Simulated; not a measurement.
Runs of the program on SiS2. Symmetry: I-42d, No. 122, tetragonal system. Conventional cell: a = 5.559 Å, b = 5.559 Å, c = 8.674 Å, α = 90.00°, β = 90.00°, γ = 90.00°. S (site symmetry 2) has 2 Si at 2.14 Å as nearest neighbours. Around Si (site symmetry -4) lie 4 S at 2.14 Å. The cell comes from a database or a generator and needn't be the stable form of this composition.

| task | level | cell | k mesh | cutoff (eV) | smearing | points for each segment of the path | gap on the mesh (eV) | pressure (GPa) | relaxed volume (Å³/atom) | largest force (eV/Å) |
| --- | --- | --- | --- | --- | --- | --- | --- | --- | --- | --- |
| relaxation of cell and atoms | r2SCAN | relaxed | 7 × 7 × 7 | 500 | fermi-dirac 0.05 eV | - | 3.58 | 0.0 | 22.36 | - |
| phonons | PBE | as given | 6 × 6 × 6 | 420 | fixed | - | 3.19 | - | - | - |
| band structure | r2SCAN | as given | 7 × 7 × 7 | 500 | fermi-dirac 0.05 eV | 14 | 3.59 | (b) | - | 0.04 |
| relaxation of cell and atoms | PBEsol | relaxed | 7 × 7 × 7 | 420 | fermi-dirac 0.05 eV | - | 2.96 | 0.0 | 21.73 | - |
| band structure | PBEsol | as given | 7 × 7 × 7 | 420 | fermi-dirac 0.05 eV | 14 | (a) | 0.1 | - | 0.18 |

Alike in all rows: potentials or basis built-in PAW; no spin polarisation.

Problem. Estimate the missing entries.

Solution. (a) 3.11; (b) 0.2.

Caveats: the PAW data sets come from PBE, with cores solved anew for the run's functional, which leaves a small shift of forces and pressure (some runs); odd divisions of the mesh miss points on the zone boundary, where band edges often lie, so the gap on the mesh can be too wide (some runs); the plane-wave basis is chosen anew once the cell has moved, so the energies of steps on either side of that aren't comparable (some runs).

A k mesh can miss the band edges.

Wall time of the runs: PBEsol band structure (6 atoms), 28 s; PBEsol cell relaxation (6 atoms), 30 s; r2SCAN cell relaxation (6 atoms), 58 s; r2SCAN band structure (6 atoms), 68 s; PBE phonon run, 3.3 min. They ran on one thread of Intel Xeon at 2.3 GHz. Launch command: `dft run input.yaml --threads 1 --pin off --max-ram 3584MiB --backend cpu --events-out ev --progress --plain --runs-dir out`. This isn't a like-for-like benchmark. The hosts were shared, so the times are rough. The program was a development build.
